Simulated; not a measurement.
Li2ZrN2: stable or not

It was relaxed at this level from a Materials Project cell.

These are results of DFT PBE, scalar-relativistic, plane waves, PAW, not measurements. Settings of the last relaxation (5-atom cell): 420 eV, 12×12×6 k points, Gaussian smearing of 0.02 eV, no spin polarisation.

Space group P-3m1 (No. 164). a = 3.286 Å, b = 3.286 Å, c = 5.468 Å, α = 90.00°, β = 90.00°, γ = 120.00°
```tsv
atom	site	symmetry	x	y	z
Li	2d	3m.	0.6667	0.3333	0.3822
Zr	1a	-3m.	0.0000	0.0000	0.0000
N	2d	3m.	0.6667	0.3333	0.7773
```

The zero of energy is the elements' standard structures at the same level (N₂ as a molecule); no fitted shifts are applied.

Question: These tests were run: energy against the elements; random kick, then relaxation without symmetry; phonons on a 3×3×1 q mesh. What do they show?

Answer:

```tsv
test	result
energy against the elements	−1.135 eV/atom
random kick, then relaxation without symmetry	returns
phonons on a 3×3×1 q mesh	no imaginary mode on the mesh
```

It fails none of these tests. Competing phases weren't compared here.

The kick test ran on a coarse mesh. The run for the phonons used a 12×12×6 k mesh.

Wall times, where recorded: PBE single point (5 atoms), 4.1 s; PBE cell relaxation (5 atoms), 2 min; PBE phonon run, 25 min. They ran on one thread of Intel Xeon at 2.5 GHz (Skylake/Cascade Lake). The times give a sense of scale, and aren't a controlled comparison. The hosts were shared, so the times are rough. The program was a development build.
